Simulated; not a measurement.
**Migration of C in InP**

Computed with an electronic-structure code, DFT PBEsol, scalar-relativistic, plane waves, PAW. (420 eV cutoff, 2×2×2 k-mesh, Gaussian smearing of 0.02 eV, no spin polarisation)

In a supercell of 12 host sites, interstitial C hops to an equivalent place, moving 3.41 Å between the relaxed ends. Climbing-image nudged elastic band at fixed cell with images 0 (start) to 6 (end), the path measured over all atoms, converged to 0.05 eV/Å; the order of the saddle wasn't checked, and the small cell leaves errors of about a tenth of an eV.

Start:

```
CELL_PARAMETERS angstrom
0.00000 0.00000 6.81099
0.00000 7.18573 0.00000
-6.22303 -3.59287 0.00000
ATOMIC_POSITIONS crystal
In 0.50661 0.38134 0.39090
In 0.50689 0.98973 0.60807
In 0.50765 0.59444 0.99982
In 0.99215 0.66668 0.66749
In 0.99791 0.33460 0.00004
In 0.99239 0.99998 0.33329
P 0.87801 0.33499 0.33434
P 0.87816 0.00041 0.66595
P 0.87710 0.66638 0.00055
P 0.35568 0.73635 0.74725
P 0.35938 0.24049 0.99942
P 0.35586 0.98880 0.25206
C 0.36000 0.98617 0.99957
```

Atom 13 jumps to (0.086, -0.047, -0.954) Å.

Problem. Give the energy along the band and the structure at its top.

Solution.
```
image path (Å) E − E(0) (eV) C x (Å) C y (Å) C z (Å) force on C (eV/Å)
    0      0.00          0.000    0.003   -0.098    2.452               0.01
    1      2.74          0.695    0.866   -1.252    1.199               0.25
    2      5.48          0.155    1.807   -0.733    1.966               0.18
    3      8.22          0.947    0.485   -1.223    0.384               0.01
    4     10.78          0.092   -0.544   -2.559   -0.310               0.02
    5     13.34          0.294    0.028   -1.161   -0.487               0.56
    6     15.90          0.000    0.086   -0.047   -0.954               0.01
```

Barrier 0.95 eV. Image 3:
```
CELL_PARAMETERS angstrom
0.00000 0.00000 6.81099
0.00000 7.18573 0.00000
-6.22303 -3.59287 0.00000
ATOMIC_POSITIONS crystal
In 0.49074 0.34073 0.36097
In 0.48785 0.00003 0.69217
In 0.51986 0.65914 0.00403
In 0.96876 0.71795 0.60452
In 0.01142 0.30741 0.99609
In 0.03691 0.02890 0.31280
P 0.86440 0.34789 0.33351
P 0.85347 0.06123 0.64116
P 0.90742 0.66334 0.02519
P 0.34491 0.67146 0.69712
P 0.37911 0.33790 0.02226
P 0.39655 0.99415 0.34774
C 0.05641 0.79085 0.92199
```

Cost: 1 run of about 17 core-minutes, on AMD EPYC 9R45 (Zen 5) (shared hosts).